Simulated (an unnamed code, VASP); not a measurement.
ZnO in VASP and in the unnamed code

```xyz
4
Lattice="3.2519 0.0000 0.0000 -1.6259 2.8162 0.0000 0.0000 0.0000 5.2489" Properties=species:S:1:pos:R:3 pbc="T T T"
Zn   -0.0846    1.8775    0.0078
Zn    1.7105    0.9387    2.6322
O     0.0679    1.8775    1.9978
O     1.5580    0.9387    4.6223
```

Change from the starting cell: mode 4 frozen in at -0.085 Å, equal normal strain along x, y and z -0.0083.

Alike in both runs: task single point; functional PBE; k mesh 9 × 9 × 6; occupations gaussian, width 0.05 eV; no spin polarisation.

|  | VASP | unnamed code |
| --- | --- | --- |
| version | VASP 6.6.1 | unnamed code |
| potentials or method | VASP PAW PBE potentials, release 64 (Zn, O) | scalar-relativistic, plane waves, PAW |
| plane-wave cutoff (eV) | 520 | 520 |
| valence electrons in the cell | 36 | 36 |

```tsv
	VASP	unnamed code	unnamed code less VASP
gap on the k mesh at the Fermi level (eV)	0.75	0.77	+0.018
least direct gap on the mesh (eV)	0.75	0.77	+0.018
pressure (GPa)	4.3	3.2	-1.05
largest component of the traceless stress (GPa)	0.36	0.31	-0.050
rms of the force components (eV/Å)	0.075	0.074	-0.0015
```

Atom by atom the forces differ by 0.005 eV/Å (rms over components).

How long it took:

- unnamed code: 10 s of wall time on 1 thread of an Intel Xeon 6975P-C (Granite Rapids), started by `dft run input.yaml --threads 1 --pin off --max-ram 2048MiB --backend cpu --events-out ev --progress --plain --runs-dir out`.

Each time is that of a single run on a shared host, so it is rough. A run may also have computed things that aren't shown. The unnamed code was a development build. These times show the scale of the cost.
